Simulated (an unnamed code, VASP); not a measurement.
One calculation of CdO (Monteponite), two programs

The input INCAR:

```
SYSTEM = CdO
PREC = Accurate
ENCUT = 520
EDIFF = 1E-7
ISMEAR = 0
SIGMA = 0.022
LREAL = .FALSE.
LASPH = .TRUE.
NELM = 100
ALGO = Fast
ISIF = 2
LWAVE = .FALSE.
LCHARG = .FALSE.
GGA = PE
NBANDS = 16
```

The input KPOINTS:

```
Automatic mesh
0
G
  10 10 10
  0 0 0
```

Contents of POSCAR:

```
CdO
1.0
    0.0000000000      2.3495000000      2.3495000000
    2.3495000000      0.0000000000      2.3495000000
    2.3495000000      2.3495000000      0.0000000000
Cd O
1 1
Direct
    0.0000000000      0.0000000000      0.0000000000
    0.5000000000      0.5000000000      0.5000000000
```

input.yaml

```yaml
crystal:
  lattice:
    - [0.0, 2.3495, 2.3495]
    - [2.3495, 0.0, 2.3495]
    - [2.3495, 2.3495, 0.0]
  atoms:
    - { symbol: Cd, position: [0.0, 0.0, 0.0] }
    - { symbol: O, position: [0.5, 0.5, 0.5] }
hamiltonian:
  xc: pbe
  pseudopotentials: { kind: paw }
kpoints:
  mp_grid: { grid: [10, 10, 10] }
scf:
  occupations: { method: gaussian, width: 0.022 }
output:
  forces: true
  stress: true
  eigenvalues: true
```

Alike in both runs: task single point; functional PBE; k mesh 10 × 10 × 10; occupations gaussian, width 0.022 eV; no spin polarisation.

```csv
,VASP,unnamed code
version,VASP 6.6.1,unnamed code
potentials or method,"VASP PAW PBE potentials, release 64 (Cd, O)",unnamed-code PAW
plane-wave cutoff (eV),520,420
valence electrons in the cell,18,26
```

|  | VASP | unnamed code | unnamed code less VASP |
| --- | --- | --- | --- |
| gap on the k mesh at the Fermi level (eV) | none | none | - |
| pressure (GPa) | 7.6 | 6.1 | -1.52 |

A gap of «none» marks a metal or a gap that the smearing closes. With one functional, cell and mesh, what is left measures potentials, basis and numerics. The two sets of potentials don't hold the same shells in valence.

Caveats: this crystal is a semiconductor, whose small gap the functional closes, so the metal is an error of the method; the pressure holds a Pulay correction of +0.5 GPa for the finite cutoff (unnamed code).

Time and hardware:

|  | VASP | unnamed code |
| --- | --- | --- |
| wall time | not given | 1.3 s |
| run on | 1 core | 2 threads |
| processor | Intel Xeon 6975P-C (Granite Rapids) | Arm Neoverse V1 |
| launch command | `mpirun -np 1 vasp_std > vasp.out` | `dft run input.yaml --threads 2 --pin off --max-ram 5632MiB --backend cpu --events-out ev --progress --plain --runs-dir out` |

Each time is that of a single run on a shared host, so it is rough. A time includes anything else that the run computed. The unnamed code was a development build.
